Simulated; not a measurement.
## SrGaGeH: all-electron results

```
Sr Ga Ge H
1.0
     4.22210    0.00000    0.00000
    -2.11105    3.65645    0.00000
     0.00000    0.00000    4.96910
Sr Ga Ge H
1 1 1 1
Cartesian
  0.0000 0.0000 0.0000
  2.1111 1.2188 2.7752
  0.0000 2.4376 2.1874
  2.1111 1.2188 4.5000
```

Atoms are numbered in the order listed.

The cell is COD entry 4124013, as deposited and not checked against the literature; nothing was relaxed.

Methods: DFT, PBEsol, all-electron LAPW, scalar-relativistic; DFT, PBEsol, PAW with the program's default frozen-core files, scalar-relativistic.

For LAPW: a Γ-centred 8×8×6 k mesh, Fermi–Dirac smearing of 0.03 eV, basis error target 1 meV/atom, no spin polarisation. PAW takes a cutoff of 420 eV at this cell (files made with PBE, cores remade for this functional). The runs share mesh, smearing and spin set-up. Values come from LAPW unless marked.

| Item | Value |
| --- | --- |
| Pressure at this cell | -13.1 kbar |
| Band gap | 0.42 eV, direct at A (0, 0, 0.5) |
| Stress xx, yy, zz (compression positive) | -1.37, -1.37, -1.18 GPa |
| Largest force | 0.147 eV/Å on H4 |
| Löwdin charges (with 0.25 e of the cell spilling out of the atomic basis, so their sizes and signs hang on that basis) | Sr1 1.75, Ga2 -0.45, Ge3 -0.75, H4 -0.29 e |
| Bader charges (from the PAW run) | Sr1 +1.34, Ga2 +0.16, Ge3 -0.95, H4 -0.56 e |
| Volume per atom | 19.18 Å³ |

Timing: of two timed runs behind this (inputs of 4 atoms), the shorter took 55 s of wall time and the longer 2.8 min, on one thread of Arm Neoverse V2. Launch command: `dft run input.yaml --threads 1 --pin off --max-ram 4096MiB --backend cpu --events-out ev --progress --plain --runs-dir out`. The hosts were shared, and the program was a development build.
